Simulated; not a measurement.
# YSb (Fm-3m): relaxation of cell and atoms with LDA+U

Aim: the relaxation of cell and atoms of YSb with LDA+U.

All numbers are computed with an electronic-structure code; they aren't measurements. Logs are shortened: lines on timing, memory, paths and dates and some standing lists are left out, and cuts for length are marked.

**1. The undisturbed crystal**

The structure is cubic, space group Fm-3m (No. 225). Conventional cell: a = 6.190 Å, b = 6.190 Å, c = 6.190 Å, α = 90.00°, β = 90.00°, γ = 90.00°. Around Sb (site symmetry m-3m) lie 6 Y at 3.10 Å. Y (site symmetry m-3m) has 6 Sb at 3.10 Å as nearest neighbours.

**2. Relaxation of cell and atoms, LDA+U, non-collinear spin, random start (cell squeezed)**

File input.yaml:

```yaml
crystal:
  lattice:
    - [0.0, 3.0101624171, 3.0101624171]
    - [3.0101624171, 0.0, 3.0101624171]
    - [3.0101624171, 3.0101624171, 0.0]
  atoms:
    - { symbol: Sb, position: [0.0, 0.0, 0.0], spin: 0.39, spin_axis: [-0.751923, -0.631307, 0.189905] }
    - { symbol: "Y", position: [0.5, 0.5, 0.5] }
kpoints:
  mp_grid: { grid: [5, 5, 5] }
scf:
  occupations: { method: methfessel_paxton, width: 0.05 }
  algorithm: direct_min
hamiltonian:
  xc: lda
  pseudopotentials: { kind: all_electron, lapw: { basis_error: 0.0005 } }
  hubbard:
    sites: [{ species: "Y", l: d, u_eff: 5.3 }]
    double_counting: fll
    projectors: ortho-atomic
magnetization:
  noncollinear: true
output:
  forces: true
  stress: true
  hubbard: {}
relax:
  f_tol: 0.02
  max_steps: 60
  cell: {}
```

Potentials or basis: all-electron LAPW, scalar-relativistic.

Run with:

```console
$ dft run input.yaml --threads 1 --pin off --max-ram 2560MiB --backend cpu --events-out ev --progress --plain --runs-dir out
```

Output:

```text
Warning: RAYON_NUM_THREADS=1 ignored (pool sized by the plan → 1); use --threads N
The last accepted step is kept in <dir> (removed where the run ends without a failure and the disk answers)
Sb: projections on atomic orbitals take those of the free atom 1s2 2s2 2p6 3s2 3p6 3d10 4s2 4p6 4d10 5s2 5p3, of charge +0.00 (hamiltonian.pseudopotentials.projection_atoms)
Y: projections on atomic orbitals take those of the free atom 1s2 2s2 2p6 3s2 3p6 3d10 4s2 4p6 4d1 5s2, of charge +0.00 (hamiltonian.pseudopotentials.projection_atoms)
LAPW: plane waves up to 7.665 Å⁻¹, error target 5.0e-4 eV per atom; small_component_spin mean_spin; Y in spheres of 1.405 Å, 29 of its electrons in bands, Dirac shells []; Sb in spheres of 1.515 Å, 23 of its electrons in bands, Dirac shells [] (how accurate: hamiltonian.pseudopotentials.lapw.basis_error, Limitations)
Engine: dft, x86_64-unknown-linux-gnu
Pseudopotentials: kind: all_electron
Pseudopotential: Sb, LAPW, valence charge 23, lapw/all_electron/scalar/gaussian/Sb, Koelling and Harmon's equation, gaussian nucleus
Pseudopotential: Y, LAPW, valence charge 29, lapw/all_electron/scalar/gaussian/Y, Koelling and Harmon's equation, gaussian nucleus
Functional definition: SPW92
  exchange = slater_x
  correlation = pw_c
this run first makes a single point of its starting geometry on two collinear spin channels, or without spin where it has no moments, for its own SCFs to start from. `scf.lower_state_search: off` leaves that single point out
Crystal: 2 atoms, lattice volume = 54.551 Å³
Basis set: ecut = 223.8682215288156 eV, 411 PW (Γ), exchange–correlation at level 2
Bands: 32, of which v1, the nominal top of the filled ones, is band 26 counted from 1 (25 counted from 0)
[... 101 lines left out ...]
--- Hubbard shell moments (per corrected site; Tr N, ν in electrons; μ in μ_B) ---
  shell 0: Tr N=1.4804  μ_S=(+0.0000, +0.0000, -0.0000)  μ_L=(+0.0000, +0.0000, -0.0000)  μ=(+0.0000, +0.0000, -0.0000)  ν=0.0000 along (+0.658, +0.552, -0.512)
--- Forces (eV/Å), atoms counted from 1 ---
  atom   1  Sb     0.00000000     0.00000000     0.00000000
  atom   2  Y      0.00000000     0.00000000     0.00000000
  max |Σ_I F_I| component: 0.00e0 eV/Å
--- Stress (GPa, compression-positive) ---
        0.016244       0.000000      -0.000000
        0.000000       0.016244       0.000000
       -0.000000       0.000000       0.016244
  P = ⅓ Tr σ = 0.0162 GPa (0.162 kbar)
--- Band table (eV; the first three rows and the last of 63) ---
  k-point 0: bands = ["-352.5509", "-352.5509", "-270.9479", "-270.9479", "-270.9479", "-270.9479", "-270.9479", "-270.9479", "-136.2082", "-136.2082", "-136.2082", "-136.2082", "-136.2082", "-136.2082", "-136.1936", "-136.1936", "-136.1936", "-136.1936", "-130.7527", "-130.7527", "-83.8811", "-83.8811", "-83.8811", "-83.8811", "-83.8811", "-83.8811", "-32.7565", "-32.7565", "-15.9774", "-15.9774", "-15.9774", "-15.9774", "-15.9494", "-15.9494", "-15.9494", "-15.9494", "-15.9494", "-15.9494", "-12.6741", "-12.6741", "-12.6741", "-12.6741", "-12.6741", "-12.6741", "1.7063", "1.7063", "12.0227", "12.0227", "12.0227", "12.0227", "12.0227", "12.0227", "13.5334", "13.5334", "13.5334", "13.5334", "14.0100", "14.0100", "14.0100", "14.0100", "14.0100", "14.0100", "14.4663", "14.4663"]
  k-point 1: bands = ["-352.5508", "-352.5508", "-270.9479", "-270.9479", "-270.9479", "-270.9479", "-270.9479", "-270.9479", "-136.2082", "-136.2082", "-136.2082", "-136.2082", "-136.2082", "-136.2082", "-136.1936", "-136.1936", "-136.1936", "-136.1936", "-130.7527", "-130.7527", "-83.8806", "-83.8806", "-83.8804", "-83.8804", "-83.8804", "-83.8804", "-32.7538", "-32.7538", "-15.9818", "-15.9818", "-15.9818", "-15.9818", "-15.9502", "-15.9502", "-15.9497", "-15.9497", "-15.9497", "-15.9497", "-12.6967", "-12.6967", "-12.6703", "-12.6703", "-12.6703", "-12.6703", "2.0798", "2.0798", "9.9273", "9.9273", "11.0142", "11.0142", "11.0142", "11.0142", "14.0540", "14.0540", "14.2783", "14.2783", "14.2783", "14.2783", "15.1809", "15.1809", "15.1809", "15.1809", "16.5276", "16.5276"]
  k-point 2: bands = ["-352.5505", "-352.5505", "-270.9479", "-270.9479", "-270.9479", "-270.9479", "-270.9479", "-270.9479", "-136.2082", "-136.2082", "-136.2082", "-136.2082", "-136.2082", "-136.2082", "-136.1936", "-136.1936", "-136.1936", "-136.1936", "-130.7527", "-130.7527", "-83.8796", "-83.8796", "-83.8793", "-83.8793", "-83.8793", "-83.8793", "-32.7453", "-32.7453", "-15.9891", "-15.9891", "-15.9891", "-15.9891", "-15.9521", "-15.9521", "-15.9500", "-15.9500", "-15.9500", "-15.9500", "-12.7339", "-12.7339", "-12.6647", "-12.6647", "-12.6647", "-12.6647", "2.8788", "2.8788", "7.8934", "7.8934", "10.2165", "10.2165", "10.2165", "10.2165", "14.2697", "14.2697", "15.1562", "15.1562", "15.1562", "15.1562", "15.6080", "15.6080", "16.9251", "16.9251", "16.9251", "16.9251"]
  k-point 62: bands = ["-352.5506", "-352.5506", "-270.9479", "-270.9479", "-270.9479", "-270.9479", "-270.9479", "-270.9479", "-136.2082", "-136.2082", "-136.2082", "-136.2082", "-136.2082", "-136.2082", "-136.1936", "-136.1936", "-136.1936", "-136.1936", "-130.7472", "-130.7472", "-83.8800", "-83.8800", "-83.8798", "-83.8798", "-83.8794", "-83.8794", "-32.7482", "-32.7482", "-15.9889", "-15.9889", "-15.9850", "-15.9850", "-15.9510", "-15.9510", "-15.9499", "-15.9499", "-15.9493", "-15.9493", "-12.7266", "-12.7266", "-12.6855", "-12.6855", "-12.6689", "-12.6689", "3.1699", "3.1699", "7.9881", "7.9881", "9.6411", "9.6411", "10.1160", "10.1160", "14.5424", "14.5424", "14.8296", "14.8296", "15.3571", "15.3571", "15.8883", "15.8883", "15.9476", "15.9476", "16.3989", "16.3989"]
Occupation matrices written to <dir>
--- Relaxed structure (2 steps of the walk, 2 accepted, 1 SCFs on fresh bases) ---
  F+E_penalty+E_count = -268234.73547372 eV   max|allowed force component| = 0.000e0 eV/Å   (the final SCF, on the basis selected at the relaxed cell)
  cell:  # Å, volume = 62.9239 Å³
    - [5.853718907578822e-9, 3.1569078231839387, 3.1569078271326596]
    - [3.156907831992504, -3.786564490352849e-9, 3.1569078367729433]
    - [3.156907827084109, 3.1569078279158274, 1.1218303385552992e-9]
  atoms:
    - { symbol: Sb, position: [0.0, 0.0, 0.0] }
    - { symbol: Y, position: [0.5000000000000001, 0.5, 0.4999999999999999] }
--- Occupation matrices: 1 shell (run DFT+U table (ortho-atomic); ε = 3.21e-3) ---
  Y1 d_4D: site group Oh (m-3m)
  Y1 d_4D spinor Tr n = 1.4804  λ = 0.071 0.071 0.071 0.071 0.071 0.071 0.263 0.263 0.263 0.263  [6× xz 0.33 (T2g 1.00) T2g(1.00) | 4× z2 0.50 (Eg 1.00) Eg(1.00)]
  Tr n, λ and their labels are of the run-group-symmetrised matrices; stabiliser: 96 of 96 elements of G0×{1,Θ} up to a turn of all spins (closed), max defect 8.3e-9 at τ = 6.8e-4
```

Wall time 6.1 min (1 thread of Intel Xeon Platinum 8259CL at 2.50GHz (Skylake/Cascade Lake), shared host); peak memory 1.1 GiB.

These settings aren't checked as converged (typed here: scf.algorithm = direct_min; kpoints.mp_grid.grid = 5 × 5 × 5): the numbers below hold their error.

Results:

```yaml
Free_energy: -268234.7355 eV
Relaxed_volume: 31.46 Å³/atom
Relaxed_cell: a = 4.465 Å, b = 4.465 Å, c = 4.465 Å, α = 60.00°, β = 60.00°, γ = 60.00°
Space_group_after_relaxing_to_0.05_Å: Fm-3m (No. 225)
Energy_gained_by_relaxing: 119.4 meV/atom
Ionic_steps: 3
Pressure_after_relaxing: 0.0 GPa
Band_gap_on_the_k_mesh: 0.79 eV, indirect (least direct gap 1.51 eV)
Net_moment: 0.00 μB per cell
Absolute_moment: 0.00 μB per cell
```

Caveat: the program listed the state as in doubt; spin-orbit coupling is left out, which moves the levels of the heavy elements; an odd mesh through Γ misses points on the zone boundary, where band edges often lie; the U is typed as a test and isn't derived for this compound; the starting moments weren't kept.
